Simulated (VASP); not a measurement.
# CoO (Fm-3m) in VASP: notebook

One crystal, CoO, is run at these levels: PBEsol+U, PBEsol; tasks: single point.

Program: VASP 6.6.1. These are calculated values, not measurements. Logs are shortened: lines on timing, memory, paths and dates and some standing lists are left out, and cuts for length are marked.

**1. Starting point**

It takes space group Fm-3m (No. 225, cubic). Conventional cell: a = 4.263 Å, b = 4.263 Å, c = 4.263 Å, α = 90.00°, β = 90.00°, γ = 90.00°. Co (site symmetry m-3m) has 6 O at 2.13 Å as nearest neighbours. O (site symmetry m-3m) has 6 Co at 2.13 Å as nearest neighbours.

**2. Single point, PBEsol+U**

File INCAR:

```
PREC = Accurate
ENCUT = 520
EDIFF = 1E-6
ISMEAR = 0
SIGMA = 0.05
LREAL = False
LASPH = True
NELM = 120
ALGO = Fast
ISIF = 2
LWAVE = False
LCHARG = False
LMAXMIX = 4
LDAU = True
LDAUTYPE = 2
LDAUL = 2 -1
LDAUU = 7 0
LDAUJ = 0 0
LDAUPRINT = 1
GGA = PS
NBANDS = 14
```

File KPOINTS:

```
regular mesh
0
Gamma
  8 8 8
```

File POSCAR:

```
CoO
1.0
    0.0000000000      2.1315016600      2.1315016600
    2.1315016600      0.0000000000      2.1315016600
    2.1315016600      2.1315016600      0.0000000000
Co O
1 1
Direct
    0.0000000000      0.0000000000      0.0000000000
    0.5000000000      0.5000000000      0.5000000000
```

Potentials or basis: VASP PAW PBE potentials, release 64 (Co, O).

Started as:

```sh
> cat potpaw_PBE.64/Co/POTCAR potpaw_PBE.64/O/POTCAR > POTCAR
> mpirun -np 1 vasp_std > vasp.out
```

OUTCAR:

```text
PREC = Accurate
   ENCUT = 520
   EDIFF = 1E-6
   ISMEAR = 0
   LREAL = False
   LASPH = True
   NELM = 120
   ISIF = 2
   GGA = PS

 ion  position               nearest neighbor table
   1  0.000  0.000  0.000-   2 2.13   2 2.13   2 2.13   2 2.13   2 2.13   2 2.13
   2  0.500  0.500  0.500-   1 2.13   1 2.13   1 2.13   1 2.13   1 2.13   1 2.13

  LATTYP: Found a face centered cubic cell.
 ALAT       =     4.2630033200

  Lattice vectors:

 A1 = (   0.0000000000,   2.1315016600,   2.1315016600)
 A2 = (   2.1315016600,   0.0000000000,   2.1315016600)
 A3 = (   2.1315016600,   2.1315016600,   0.0000000000)

Analysis of symmetry for initial positions (statically):
=====================================================================
 Subroutine PRICEL returns:
 Original cell was already a primitive cell.

 Routine SETGRP: Setting up the symmetry group for a
 face centered cubic supercell.

 Subroutine GETGRP returns: Found 48 space group operations
 (whereof 48 operations were pure point group operations)
 out of a pool of 48 trial point group operations.

The static configuration has the point symmetry O_h .

Analysis of symmetry for dynamics (positions and initial velocities):
=====================================================================
 Subroutine PRICEL returns:
 Original cell was already a primitive cell.

 Routine SETGRP: Setting up the symmetry group for a
 face centered cubic supercell.

 Subroutine GETGRP returns: Found 48 space group operations
 (whereof 48 operations were pure point group operations)
 out of a pool of 48 trial point group operations.

The dynamic configuration has the point symmetry O_h .

 Subroutine INISYM returns: Found 48 space group operations
 (whereof 48 operations are pure point group operations),
 and found     1 'primitive' translations

----------------------------------------------------------------------------------------

                                     Primitive cell

  volume of cell :      19.3681

  direct lattice vectors                    reciprocal lattice vectors
     0.000000000  2.131501660  2.131501660    -0.234576407  0.234576407  0.234576407
     2.131501660  0.000000000  2.131501660     0.234576407 -0.234576407  0.234576407
     2.131501660  2.131501660  0.000000000     0.234576407  0.234576407 -0.234576407

  length of vectors
     3.014398556  3.014398556  3.014398556     0.406298254  0.406298254  0.406298254

  position of ions in fractional coordinates (direct lattice)
     0.000000000  0.000000000  0.000000000
     0.500000000  0.500000000  0.500000000

  ion indices of the primitive-cell ions
   primitive index   ion index
                 1           1
                 2           2

----------------------------------------------------------------------------------------

 KPOINTS: regular mesh

Automatic generation of k-mesh.
 Grid dimensions read from file:
 generate k-points for:    8    8    8

 Generating k-lattice:

  Cartesian coordinates                     Fractional coordinates (reciprocal lattice)
    -0.029322051  0.029322051  0.029322051     0.125000000  0.000000000  0.000000000
     0.029322051 -0.029322051  0.029322051     0.000000000  0.125000000  0.000000000
     0.029322051  0.029322051 -0.029322051     0.000000000  0.000000000  0.125000000

  Length of vectors
     0.050787282  0.050787282  0.050787282

  Shift w.r.t. Gamma in fractional coordinates (k-lattice)
     0.000000000  0.000000000  0.000000000

 Subroutine IBZKPT returns following result:
 ===========================================

 Found     29 irreducible k-points:
[... 39 lines left out ...]
   ICHARG =      2    charge: 1-file 2-atom 10-const
   ISPIN  =      1    spin polarized calculation?
   LNONCOLLINEAR =      F non collinear calculations
   LSORBIT =      F    spin-orbit coupling
   LASPH  =      T    aspherical Exc in radial PAW
   ENCUT  =  520.0 eV  38.22 Ry    6.18 a.u.   5.60  5.60  5.60*2*pi/ulx,y,z
   NELM   =    120;   NELMIN=  2; NELMDL= -5     # of ELM steps
   EDIFF  = 0.1E-05   stopping-criterion for ELM
   LREAL  =      F    real-space projection
[... 7 lines left out ...]
   TEBEG  =    0.0;   TEEND  =   0.0 temperature during run
   PSTRESS=    0.0 pullay stress
   NELECT =      15.0000    total number of electrons
   NUPDOWN=      -1.0000    fix difference up-down
   EMIN   =  10.00;   EMAX   =-10.00  energy-range for DOS
   EFERMI =   0.00;   METHOD = LEGACY
   ISMEAR =     0;   SIGMA  =   0.05  broadening in eV -4-tet -1-fermi 0-gaus
   EFERMI_NEDOS =   21; number of points for ismear=-14 and -15
   IALGO  =     68    algorithm
   IMIX   =      4    mixing-type and parameters
     AMIX     =   0.40;   BMIX     =  1.00
     AMIX_MAG =   1.60;   BMIX_MAG =  1.00
  volume/ion in A,a.u.               =       9.68        65.35
  Fermi-wavevector in a.u.,A,eV,Ry     =   1.503406  2.841025 30.752286  2.260229
  Thomas-Fermi vector in A             =   2.614520
   LORBIT       =      0    0 simple, 1 ext, 2 COOP (PROOUT), +10 PAW based schemes
 LDA+U is selected, type is set to LDAUTYPE =  2
   angular momentum for each species LDAUL =     2   -1
   U (eV)           for each species LDAUU =   7.0  0.0
   J (eV)           for each species LDAUJ =   0.0  0.0
   GGA     = PS    functional components
   LHFCALC =     F    Hartree Fock is set to
   AEXX    =    0.0000 exact exchange contribution
   IVDW    =     0    specifies the selected vdW correction
   LEPSILON=     F    determine dielectric tensor
   LRPA    =     F    only Hartree local field effects (RPA)
 non-spin polarized calculation
 RMM-DIIS sequential band-by-band and
 Gauss-broadening in eV      SIGMA  =   0.05
  energy-cutoff  :      520.00
  volume of cell :       19.37
 maximum number of plane-waves:       544
 NGX is ok and might be reduce to    24
   NGX = 11   NGY = 11   NGZ = 11

atom =   1  type =  1  l = 2

 onsite density matrix

spin component  1

  0.9738  0.0000  0.0000  0.0000  0.0000
  0.0000  0.9738 -0.0000 -0.0000 -0.0000
  0.0000 -0.0000  0.3902 -0.0000 -0.0000
  0.0000 -0.0000 -0.0000  0.9738 -0.0000
  0.0000 -0.0000 -0.0000 -0.0000  0.3902

spin component  2

  0.9738  0.0000  0.0000  0.0000  0.0000
  0.0000  0.9738 -0.0000 -0.0000 -0.0000
  0.0000 -0.0000  0.3902 -0.0000 -0.0000
  0.0000 -0.0000 -0.0000  0.9738 -0.0000
  0.0000 -0.0000 -0.0000 -0.0000  0.3902

 occupancies and eigenvectors

  o =  0.3902  v =  0.0000 -0.0000  0.0409  0.0000  0.9992  0.0000  0.0000  0.0000  0.0000  0.0000      0.0000  0.0000  0.0000  0.0000  0.0000  0.0000  0.0000  0.0000  0.0000  0.0000
  o =  0.3902  v =  0.0000  0.0000  0.0000  0.0000  0.0000  0.0000 -0.0000  0.0409  0.0000  0.9992      0.0000  0.0000  0.0000  0.0000  0.0000  0.0000  0.0000  0.0000  0.0000  0.0000
  o =  0.3902  v =  0.0000  0.0000  0.0000  0.0000  0.0000  0.0000  0.0000 -0.9992  0.0000  0.0409      0.0000  0.0000  0.0000  0.0000  0.0000  0.0000  0.0000  0.0000  0.0000  0.0000
  o =  0.3902  v =  0.0000  0.0000 -0.9992  0.0000  0.0409  0.0000  0.0000  0.0000  0.0000  0.0000      0.0000  0.0000  0.0000  0.0000  0.0000  0.0000  0.0000  0.0000  0.0000  0.0000
  o =  0.9738  v =  0.0000  0.9872  0.0000  0.1597  0.0000  0.0000  0.0000  0.0000  0.0000  0.0000      0.0000  0.0000  0.0000  0.0000  0.0000  0.0000  0.0000  0.0000  0.0000  0.0000
  o =  0.9738  v =  0.0000  0.0000  0.0000  0.0000  0.0000  0.0000  0.9872  0.0000  0.1597  0.0000      0.0000  0.0000  0.0000  0.0000  0.0000  0.0000  0.0000  0.0000  0.0000  0.0000
  o =  0.9738  v =  0.0000 -0.1597  0.0000  0.9872 -0.0000  0.0000  0.0000  0.0000  0.0000  0.0000      0.0000  0.0000  0.0000  0.0000  0.0000  0.0000  0.0000  0.0000  0.0000  0.0000
  o =  0.9738  v =  0.0000  0.0000  0.0000  0.0000  0.0000  0.0000 -0.1597  0.0000  0.9872 -0.0000      0.0000  0.0000  0.0000  0.0000  0.0000  0.0000  0.0000  0.0000  0.0000  0.0000
  o =  0.9738  v =  1.0000  0.0000  0.0000  0.0000  0.0000  0.0000  0.0000  0.0000  0.0000  0.0000      0.0000  0.0000  0.0000  0.0000  0.0000  0.0000  0.0000  0.0000  0.0000  0.0000
  o =  0.9738  v =  0.0000  0.0000  0.0000  0.0000  0.0000  1.0000  0.0000  0.0000  0.0000  0.0000      0.0000  0.0000  0.0000  0.0000  0.0000  0.0000  0.0000  0.0000  0.0000  0.0000

 number of electron      15.0000008 magnetization

 Free energy of the ion-electron system (eV)
  ---------------------------------------------------
  ext. energy  EPLUGINS =         0.00000000
  ---------------------------------------------------
  free energy    TOTEN  =        -9.17508430 eV

  energy without entropy =       -9.17036859  energy(sigma->0) =       -9.17272644

 E-fermi :   7.9975     XC(G=0): -12.6103

 val. band max:        7.9830459882   @ k =  -0.2500   0.1250   0.0000
 cond. band min:       8.0210854643   @ k =  -0.3750   0.3750   0.1250
 fundamental gap:      0.0380394760
 Fermi energy:         7.9975409869

 k-point     1 :       0.0000    0.0000    0.0000
  band No.  band energies     occupation
      1     -12.5587      2.00000
      2       3.0302      2.00000
      3       3.0302      2.00000
      4       3.0303      2.00000
      5       4.3904      2.00000
      6       4.3904      2.00000
      7       4.3904      2.00000
      8       7.1031      2.00000
      9       7.1031      2.00000
     10       8.8478      0.00000
     11      23.9682      0.00000
     12      23.9682      0.00000
     13      23.9682      0.00000
     14      24.4471      0.00000
[... 377 lines left out ...]
      1     -11.2647      2.00000
      2      -0.1225      2.00000
      3       1.5973      2.00000
      4       2.3766      2.00000
      5       3.9716      2.00000
      6       4.1789      2.00000
      7       4.5116      2.00000
      8       8.4952      0.00000
      9       9.1181      0.00000
     10      14.9284      0.00000
     11      16.6174      0.00000
     12      18.6496      0.00000
     13      21.8726      0.00000
     14      27.6490      0.00000

 [... further k-points ...]

------------------------ aborting loop because EDIFF is reached ----------------------------------------

  FORCE on cell =-STRESS in cart. coord.  units (eV):
  Direction    XX          YY          ZZ          XY          YZ          ZX
  --------------------------------------------------------------------------------------
  -------------------------------------------------------------------------------------
  Total       -3.6168821     -3.6168821     -3.6168821     -0.0000000      0.0000000     -0.0000000
  in kB     -299.1974705   -299.1974705   -299.1974705     -0.0000000      0.0000000     -0.0000000
  external PRESSURE =    -299.1974705 kB  Pullay stress =       0.0000000 kB

 VOLUME and BASIS-vectors are now :
 -----------------------------------------------------------------------------
  energy-cutoff  :      520.00
  volume of cell :       19.37
      direct lattice vectors                 reciprocal lattice vectors
     0.000000000  2.131501660  2.131501660    -0.234576407  0.234576407  0.234576407
     2.131501660  0.000000000  2.131501660     0.234576407 -0.234576407  0.234576407
     2.131501660  2.131501660  0.000000000     0.234576407  0.234576407 -0.234576407

 POSITION                                       TOTAL-FORCE (eV/Angst)
 -----------------------------------------------------------------------------------
      0.00000      0.00000      0.00000         0.000000     -0.000000      0.000000
      2.13150      2.13150      2.13150        -0.000000      0.000000     -0.000000
 -----------------------------------------------------------------------------------
    total drift:                                0.000000     -0.000000     -0.000000

  FREE ENERGIE OF THE ION-ELECTRON SYSTEM (eV)
  ---------------------------------------------------
  free  energy   TOTEN  =        -9.1750842983 eV

  energy  without entropy=       -9.1703685900  energy(sigma->0) =       -9.17272644
```

It took 4.1 s on 1 thread of Intel Xeon 6975P-C (Granite Rapids), shared host; peak memory 0.14 GiB.

What came out:

| Quantity | Value |
| --- | --- |
| Free energy | -9.1751 eV |
| Pressure | -29.9 GPa |
| Band gap on the k mesh | none (metal or under the smearing width) |

Levels at points of the mesh, in eV from the Fermi level:
```tsv
k point	band 5	band 6	band 7	band 8	band 9	band 10	band 11	band 12
(0.00, 0.00, 0.00)	-3.61	-3.61	-3.61	-0.89	-0.89	0.85	15.97	15.97
(0.50, 0.00, 0.00)	-3.79	-3.79	-3.37	1.55	1.55	4.82	9.01	13.34
(0.50, 0.50, 0.00)	-4.78	-3.95	-3.95	-0.47	-0.04	5.98	9.46	10.00
```

Eigenvalues of the final occupation matrices:
| site | spin | trace | eigenvalues |
| --- | --- | --- | --- |
| site 1 d | 1 | 3.70 | 0.39 0.39 0.97 0.97 0.97 |
| site 1 d | 2 | 3.70 | 0.39 0.39 0.97 0.97 0.97 |

Caveat: the pressure on the cell as given is tens of GPa; the PAW data sets were made with another functional, which shifts forces and pressure a little; an odd number of electrons without spin polarisation forces a metal; a magnetic or distorted state may lie lower; the run has no spin polarisation; U without spin polarisation on a metal has little footing.

**3. Single point, PBEsol, collinear spin, ferromagnetic start**

File INCAR:

```
PREC = Accurate
ENCUT = 520
EDIFF = 1E-6
ISMEAR = 0
SIGMA = 0.05
LREAL = False
LASPH = True
NELM = 150
ALGO = Fast
ISIF = 2
LWAVE = False
LCHARG = True
ISPIN = 2
MAGMOM = 2 0
LORBIT = 11
LMAXMIX = 4
GGA = PS
LELF = True
LVHAR = True
NBANDS = 18
```

KPOINTS is that of step 2.

POSCAR is that of step 2.

Potentials or basis: VASP PAW PBE potentials, release 64 (Co, O).

Started as:

```sh
> cat potpaw_PBE.64/Co/POTCAR potpaw_PBE.64/O/POTCAR > POTCAR
> mpirun -np 1 vasp_std > vasp.out
```

It took 10 s on 1 thread of Intel Xeon 6975P-C (Granite Rapids), shared host; peak memory 0.15 GiB.

Results (log left out):

- Free energy: -13.9446 eV
- Pressure: -11.5 GPa
- Band gap on the k mesh: none (metal or under the smearing width)
- Net moment: 2.91 μB per cell
- Site moments: Co +2.54; O +0.31 μB
- Valence electrons inside the program's atomic spheres: Co 7.80; O 4.95

Levels at points of the mesh, in eV from the Fermi level:
Spin up:
| k point | band 5 | band 6 | band 7 | band 8 | band 9 | band 10 | band 11 | band 12 | band 13 | band 14 |
| --- | --- | --- | --- | --- | --- | --- | --- | --- | --- | --- |
| (0.00, 0.00, 0.00) | -3.22 | -3.22 | -3.13 | -3.13 | -3.13 | 0.83 | 16.56 | 17.90 | 17.90 | 17.90 |
| (0.50, 0.00, 0.00) | -2.39 | -2.39 | -1.85 | 0.07 | 0.07 | 4.85 | 9.16 | 13.21 | 13.21 | 20.21 |
| (0.50, 0.50, 0.00) | -3.99 | -2.91 | -2.41 | -2.11 | -2.11 | 5.67 | 9.61 | 11.45 | 15.52 | 15.52 |
Spin down:
| k point | band 4 | band 5 | band 6 | band 7 | band 8 | band 9 |
| --- | --- | --- | --- | --- | --- | --- |
| (0.00, 0.00, 0.00) | -2.62 | -1.10 | -1.10 | -1.10 | -0.14 | -0.14 |
| (0.50, 0.00, 0.00) | -4.72 | -0.12 | -0.12 | 0.19 | 2.54 | 2.54 |
| (0.50, 0.50, 0.00) | -3.89 | -2.25 | 0.15 | 0.15 | 0.33 | 0.80 |

Caveat: the PAW data sets were made with another functional, which shifts forces and pressure a little; a cell with one magnetic atom can't hold antiferromagnetic order, which such compounds often take; semilocal functionals often make such compounds metallic where correlation or magnetic order opens a gap, which also shifts bond lengths.
